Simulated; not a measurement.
**Deforming NbN**

```
CELL_PARAMETERS angstrom
0.00000 2.19450 2.19450
2.19450 0.00000 2.19450
2.19450 2.19450 0.00000
ATOMIC_POSITIONS crystal
Nb 0.50000 0.50000 0.50000
N 0.00000 0.00000 0.00000
```

Atoms are numbered in the order listed.

The cell comes from COD entry 1538667, which wasn't checked; take it as a given geometry.

The calculation used an electronic-structure code, DFT, LDA, all-electron LAPW, scalar-relativistic.

Settings: a Γ-centred 13×13×13 k mesh, Fermi–Dirac smearing of 0.08 eV, basis error target 0.25 meV/atom, no spin polarisation.

The unchanged cell is at -7.66 GPa.

In a metal, stresses and small energies carry noise from the k mesh.

x, y and z are the Cartesian axes of the cell as listed; fractional coordinates follow a strain, and an engineering shear is twice the off-diagonal strain component.

(1) With this change (equal xy, yz and zx engineering shear strains of -3 %), what becomes of the energy and stress?

(2) With this change (equal xy, yz and zx engineering shear strains of -1 %), what becomes of the energy and stress?

(3) With this change (equal xy, yz and zx engineering shear strains of +2 %), what becomes of the energy and stress?

With equal xy, yz and zx engineering shear strains of -2 %: energy change +4 meV/atom; stress change (xx, yy, zz, yz, xz, xy) 0.13, 0.13, 0.13, 1.96, 1.96, 1.96 GPa, compression positive.

With equal xy, yz and zx engineering shear strains of +1 %: energy change under 1 meV/atom; stress change (xx, yy, zz, yz, xz, xy) 0.03, 0.03, 0.03, -0.93, -0.93, -0.93 GPa, compression positive.

(4) With this change (equal xy, yz and zx engineering shear strains of +3 %), what becomes of the energy and stress?

## Answers

(1) Energy change +8 meV/atom; stress change (xx, yy, zz, yz, xz, xy) 0.29, 0.29, 0.29, 2.88, 2.88, 2.88 GPa, compression positive.

(2) Energy change under 1 meV/atom; stress change (xx, yy, zz, yz, xz, xy) 0.04, 0.04, 0.04, 0.97, 0.97, 0.97 GPa, compression positive.

(3) Energy change +3 meV/atom; stress change (xx, yy, zz, yz, xz, xy) 0.13, 0.13, 0.13, -1.82, -1.82, -1.82 GPa, compression positive.

(4) Energy change +8 meV/atom; stress change (xx, yy, zz, yz, xz, xy) 0.29, 0.29, 0.29, -2.68, -2.68, -2.68 GPa, compression positive.

Run times: 7 timed runs behind this (inputs of 2 atoms) needed 32 to 70 s of wall time each (median 54 s), on one thread of various Arm Neoverse and Intel Xeon processors. Launch command: `dft run input.yaml --threads 1 --pin off --max-ram 3072MiB --backend cpu --events-out ev --progress --plain --runs-dir out`. The hosts were shared with other jobs. The program was a development build.
